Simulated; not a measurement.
ZrO2:

```xyz
12
Lattice="5.1487 0.0000 0.0000 0.0000 5.2023 0.0000 -0.8478 0.0000 5.2552" Properties=species:S:1:pos:R:3 pbc="T T T"
Zr    0.8210    2.3946    3.7259
Zr    3.0560    4.9958    4.1568
Zr    3.4799    2.8077    1.5293
Zr    1.2449    0.2065    1.0983
O    -0.3601    0.8766    4.4474
O     4.2372    3.4777    3.4353
O     4.6611    4.3257    0.8077
O     0.0637    1.7246    1.8199
O     1.4816    3.8710    5.1459
O     2.3954    1.2699    2.7369
O     2.8193    1.3313    0.1093
O     1.9055    3.9324    2.5183
```

| Property | Result |
| --- | --- |
| Program | unnamed code |
| Task | relaxation of cell and atoms |
| Functional | PBEsol |
| Dispersion | D3(BJ) |
| Potentials or basis | built-in PAW |
| Cutoff | 420 eV (not typed: the program's choice for these potentials) |
| k mesh | 5 × 5 × 5 |
| Occupations | fermi-dirac, width 0.05 eV |
| Spin | no spin polarisation |

At the start: volume 11.73 Å³/atom.

Task: How do energy, volume and symmetry change on relaxing?

Result: It ends after 9 steps and the volume is 11.38 Å³/atom (-3.0 %); space group P2_1/c (No. 14, to 0.05 Å).

Step by step:
```
step  energy change (eV)  largest force (eV/Å)  volume (Å³)
   1              0.0000                0.1556       140.76
   2             -0.0694                0.1221       136.86
   3             -0.0736                0.0693       137.55
   4             -0.0787                0.0508       137.49
   5             -0.0853                0.0600       137.07
   6             -0.0889                0.0120       136.76
   7             -0.0742                0.0122       136.76
   8             -0.0755                0.0025       136.54
   9             -0.0744                0.0025       136.54
```

Final structure:
```
CELL_PARAMETERS angstrom
5.08004 0.00000 0.00301
0.00000 5.21104 0.00000
-0.83338 0.00000 5.15740
ATOMIC_POSITIONS crystal
Zr 0.27766 0.45801 0.70974
Zr 0.72234 0.95801 0.79026
Zr 0.72234 0.54199 0.29026
Zr 0.27766 0.04199 0.20974
O 0.07756 0.14925 0.82910
O 0.92244 0.64925 0.67090
O 0.92244 0.85075 0.17090
O 0.07756 0.35075 0.32910
O 0.44629 0.74074 0.98288
O 0.55371 0.24074 0.51712
O 0.55371 0.25926 0.01712
O 0.44629 0.75926 0.48288
```

Caveat: the plane-wave basis is chosen anew once the cell has moved, so the energies of steps on either side of that aren't comparable; the pressure holds a Pulay correction of +0.7 GPa for the finite cutoff; the PAW data sets come from PBE, with cores solved anew for the run's functional, which leaves a small shift of forces and pressure.

The PBEsol+D3(BJ) cell relaxation behind this (12 atoms in its input) took 2.4 min of wall time on 4 threads of Intel Xeon at 2.5 GHz (Skylake/Cascade Lake), with a peak memory of 0.71 GiB. Launch command: `dft run input.yaml --threads 4 --pin off --max-ram 11264MiB --backend cpu --events-out ev --progress --plain --runs-dir out`. The host was shared with other jobs. The program was a development build.
